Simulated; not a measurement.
CuPt: band structure with PBEsol

CuPt:

```
Pt Cu
1.0
     1.36230    0.78652    4.24445
    -1.36230    0.78652    4.24445
     0.00000   -1.57305    4.24445
Pt Cu
1 1
Direct
  0.50000 0.50000 0.50000
  0.00000 0.00000 0.00000
```

The cell comes from a database or a generator and needn't be the stable form of this composition.

```yaml
Program: an electronic-structure code
Task: band structure
Functional: PBEsol
Potentials_or_basis: built-in PAW
Cutoff: "420 eV (not typed: the program's choice for these potentials)"
k_mesh: 11 × 11 × 11
Occupations: fermi-dirac, width 0.05 eV
Spin: spin-orbit coupling, no magnetisation
Path: "[[\"G\", \"L\", \"B1\"], [\"B\", \"Z\", \"G\", \"X\"], [\"Q\", \"F\", \"P1\", \"Z\"], [\"L\", \"P\"]]"
Points_for_each_segment_of_the_path: 14
```

```yaml
Pressure: -4.2 GPa
Band_gap_on_the_k_mesh: none (metal or under the smearing width)
```

Stress tensor (GPa, compression positive):
```
-4.61  0.00  0.00
 0.00 -4.61  0.00
 0.00  0.00 -3.26
```

Levels at the corners of the path, in eV from the Fermi level:
| point | band 33 | band 34 | band 35 | band 36 | band 37 | band 38 | band 39 | band 40 |
| --- | --- | --- | --- | --- | --- | --- | --- | --- |
| Γ | -1.60 | -1.60 | -0.54 | -0.54 | -0.21 | -0.21 | -0.02 | -0.02 |
| L | -1.36 | -1.36 | 0.53 | 0.53 | 0.89 | 0.89 | 3.45 | 3.45 |
| B1 | -1.16 | -1.16 | -0.48 | -0.48 | 3.68 | 3.68 | 4.28 | 4.28 |
| B | -1.16 | -1.16 | -0.48 | -0.48 | 3.68 | 3.68 | 4.28 | 4.28 |
| Z | -1.92 | -1.92 | -1.80 | -1.80 | -1.23 | -1.23 | -0.64 | -0.64 |
| Γ | -1.60 | -1.60 | -0.54 | -0.54 | -0.21 | -0.21 | -0.02 | -0.02 |
| X | -1.20 | -1.20 | -0.56 | -0.56 | 3.79 | 3.79 | 4.06 | 4.06 |
| Q | -1.20 | -1.20 | -0.56 | -0.56 | 3.79 | 3.79 | 4.06 | 4.06 |
| F | -0.58 | -0.58 | -0.08 | -0.08 | 0.67 | 0.67 | 1.74 | 1.74 |
| P1 | -0.66 | -0.66 | 0.44 | 0.44 | 0.67 | 0.67 | 1.51 | 1.51 |
| Z | -1.92 | -1.92 | -1.80 | -1.80 | -1.23 | -1.23 | -0.64 | -0.64 |
| L | -1.36 | -1.36 | 0.53 | 0.53 | 0.89 | 0.89 | 3.45 | 3.45 |
| P | -0.66 | -0.66 | 0.44 | 0.44 | 0.67 | 0.67 | 1.51 | 1.51 |

It took 28 s on 2 threads of AMD EPYC 7R13 Processor (Zen 3), on a shared host, peak memory 0.71 GiB.

Caveat: the PAW data sets come from PBE, with cores solved anew for the run's functional, which leaves a small shift of forces and pressure.
